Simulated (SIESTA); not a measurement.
The system is MoWSe4, a slab with vacuum.

```
CELL_PARAMETERS angstrom
2.87441 -1.65985 0.00000
2.87441 1.65985 0.00000
-0.00511 0.00000 22.76679
ATOMIC_POSITIONS crystal
W 0.66747 0.66747 0.15062
Mo 0.33267 0.33267 0.45126
Se 0.66594 0.66594 0.37858
Se 0.33409 0.33409 0.22366
Se 0.33402 0.33402 0.07762
Se 0.66605 0.66605 0.52385
```

| Property | Result |
| --- | --- |
| Program | SIESTA 5.4.2 |
| Task | single point |
| Functional | PBEsol |
| Potentials or basis | PseudoDojo 0.4 standard (PBEsol files) |
| Basis | DZP (energy shift 0.003 Ry; two zetas on semicore shells) |
| Grid cutoff | 800 Ry |
| Energy shift | 0.003 Ry |
| k mesh | 9 × 9 × 2 |
| Occupations | fermi-dirac, width 0.05 eV |
| Spin | no spin polarisation |

On this cell: largest force 0.764 eV/Å; band gap on the k mesh 1.18 eV, indirect (least direct gap 1.22 eV).

The same run follows on a disturbed copy (atoms moved at random, drawn with an rms of 0.05 Å):

```
CELL_PARAMETERS angstrom
2.87441 -1.65985 0.00000
2.87441 1.65985 0.00000
-0.00511 0.00000 22.76679
ATOMIC_POSITIONS crystal
W 0.66813 0.67934 0.15315
Mo 0.36100 0.31067 0.45079
Se 0.66501 0.66178 0.37732
Se 0.33485 0.32424 0.22288
Se 0.32331 0.33326 0.07829
Se 0.66955 0.66299 0.52402
```

Q: What does the disturbed cell give?

A: The energy moves by +28.3 meV/atom; largest force 2.292 eV/Å; band gap on the k mesh 1.19 eV, indirect (least direct gap 1.39 eV).

Forces in eV/Å, atoms in the order of the input:
```
W   -1.284 -0.446 -1.845
Mo  -0.414  1.299 -0.083
Se   0.268 -0.656 -0.411
Se   0.696  0.422  2.140
Se   0.588  0.021 -0.218
Se   0.146 -0.640  0.416
```

Stress tensor (GPa, compression positive):
```
 0.14  0.65 -0.07
 0.65  0.81  0.50
-0.07  0.50  3.42
```

Caveats: short orbitals over semicore shells can move pressures by several GPa; spin-orbit coupling is left out, which moves the levels of the heavy elements; the basis of atomic orbitals isn't converged, which shifts pressures, moduli and gaps.

A k mesh can miss the band edges.

Timing: of two timed runs behind this (PBEsol single point; inputs of 6 atoms), the shorter needed 2 min of wall time and the longer 2.2 min, on one thread of Arm Neoverse V2. Launch command of the longer: `siesta MoWSe4.fdf > MoWSe4.out 2>&1`. The hosts were shared, so the times are rough.
